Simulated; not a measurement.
**Perturbing Ga2S3**

Base: a COD entry whose atoms were relaxed with PBE, the cell held.

```xyz
10
Lattice="5.5535 -3.1975 0.0000 5.5535 3.1975 0.0000 -3.6339 0.0000 6.0074" Properties=species:S:1:pos:R:3 pbc="T T T"
Ga    5.5625   -0.6217    0.7463
Ga    3.7455    0.6217    3.7500
Ga    1.8014   -0.4337    0.6956
Ga   -0.0155    0.4337    3.6993
S     1.9048   -2.6587    5.8897
S     3.7217    2.6587    2.8860
S     1.9333   -0.6319    3.0192
S     0.1164    0.6319    6.0229
S     7.4840    0.5230    0.0589
S     5.6671   -0.5230    3.0626
```

Atom numbers follow the list; atoms alike are taken as one site, whose name carries the number of the first.

The numbers come from a DFT calculation (PBE, plane waves and PAW, scalar-relativistic, 420 eV cutoff, Γ-centred 8×8×7 k-points, Fermi–Dirac smearing 0.02 eV).

Gradients in 10²¹ V/m²:

```json
{"site": "Ga1", "atoms": "1, 2", "V_zz base": "-5.40", "η base": "0.33", "V_zz variant": "-5.41", "η variant": "0.33"}
{"site": "Ga3", "atoms": "3, 4", "V_zz base": "-5.67", "η base": "0.18", "V_zz variant": "-5.63", "η variant": "0.14"}
{"site": "S5", "atoms": "5, 6", "V_zz base": "-15.42", "η base": "0.49", "V_zz variant": "-15.50", "η variant": "0.50"}
{"site": "S7", "atoms": "7, 8", "V_zz base": "-9.37", "η base": "0.11", "V_zz variant": "-8.91", "η variant": "0.17"}
{"site": "S9", "atoms": "9, 10", "V_zz base": "-9.57", "η base": "0.04", "V_zz variant": "-8.92", "η variant": "0.07"}
```

Q: Which change was made?
A. volume scaled by 0.98, ions relaxed
B. z compressed by 2 %, ions relaxed
C. volume scaled by 1.06, ions relaxed
D. z stretched by 3 %, ions relaxed

A: B. The largest change of V_zz is on S9, from -9.57 to -8.92. In per cent, |V_zz| changes by -1 to 0 on Ga, -7 to +1 on S (all sites that start above 0.5).

Run times: 5 timed runs behind this (inputs of 10 atoms) took 56 s to 3.3 min of wall time each (median 96 s), on 4 threads of Intel Xeon Platinum 8488C (Sapphire Rapids). Launch command: `dft run input.yaml --threads 4 --pin off --max-ram 8192MiB --backend cpu --events-out ev --progress --plain --runs-dir out`. The hosts were shared, and the program was a development build.
